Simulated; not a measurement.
Si₃N₄, one structure, two calculations

Cell: an entry of the Crystallography Open Database (COD) whose atoms were relaxed with PBE, the cell held.

Space group P31c (No. 159); a = 7.7910, c = 5.6492 Å, γ = 120.00°.

```
site  Wyckoff  site symmetry       x       y       z
 Si1       6c              1  0.0824  0.5120  0.6820
 Si7       6c              1  0.2535  0.1675  0.4743
 N13       2a            3..  0.0000  0.0000  0.4751
 N15       2b            3..  0.3333  0.6667  0.6253
 N17       6c              1  0.6556  0.6101  0.4548
 N23       6c              1  0.3152  0.3187  0.7208
```

One atom of each set is listed.

First run. Method: Kohn–Sham DFT, PBE, plane waves and PAW, scalar-relativistic, 420 eV cutoff, Γ-centred 4×4×5 k-points, Fermi–Dirac smearing 0.02 eV.

| site | V_zz (10²¹ V/m²) | η |
| --- | --- | --- |
| Si1 | -1.55 | 0.96 |
| Si7 | 0.87 | 0.72 |
| N13 | -5.60 | 0.00 |
| N15 | -3.89 | 0.00 |
| N17 | -4.68 | 0.12 |
| N23 | -4.51 | 0.12 |

Second run. The same atoms and settings, except that the functional is r2SCAN and the cutoff is 500 eV.

Problem. Given the first result, estimate the second.

Solution. 

| site | V_zz | η | change of V_zz |
| --- | --- | --- | --- |
| Si1 | -1.57 | 0.96 | -0.02 |
| Si7 | 0.88 | 0.75 | +0.01 |
| N13 | -5.71 | 0.00 | -0.11 |
| N15 | -3.83 | 0.00 | +0.06 |
| N17 | -4.65 | 0.12 | +0.03 |
| N23 | -4.55 | 0.12 | -0.04 |

The largest change of V_zz is on N13, from -5.60 to -5.71. In per cent, |V_zz| changes by +1 on Si, -2 to +2 on N (all sites that start above 0.5).

The database positions were far from equilibrium, so the relaxed structure may not be the compound's real one.

Timing: of two timed runs behind this (inputs of 28 atoms), the shorter took 2.5 min of wall time and the longer 4.2 min, on one thread of Arm Neoverse V1. Launch command: `dft run input.yaml --threads 1 --pin off --max-ram 2560MiB --backend cpu --events-out ev --progress --plain --runs-dir out`. The hosts were shared, so the times are rough. The program was a development build.
